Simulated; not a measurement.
**AlRh: equation of state with PBEsol**

Crystal: AlRh.

```
CELL_PARAMETERS angstrom
2.97732 0.00000 0.00000
0.00000 2.97732 0.00000
0.00000 0.00000 2.97732
ATOMIC_POSITIONS crystal
Rh 0.50000 0.50000 0.50000
Al 0.00000 0.00000 0.00000
```

The cell comes from a database or a generator and needn't be the stable form of this composition.

```
Program             : unnamed code
Task                : equation of state
Functional          : PBEsol
Potentials or basis : all-electron LAPW, scalar-relativistic
Basis error allowed : 0.0005 eV/atom
k mesh              : 9 × 9 × 9
Occupations         : fermi-dirac, width 0.05 eV
Spin                : no spin polarisation
```

| Quantity | Value |
| --- | --- |
| Equilibrium volume | 13.12 Å³/atom |
| Bulk modulus | 212 GPa |
| Pressure derivative of the bulk modulus | 4.5 |

Energy against volume, from the lowest point:
```csv
volume (Å³/atom),energy (meV/atom)
12.404,28.36
12.668,10.69
12.932,1.54
13.196,0.00
13.460,5.28
13.724,16.66
13.988,33.50
```

All runs of the series together: 43 s on 1 thread of Arm Neoverse V2, on a shared host.
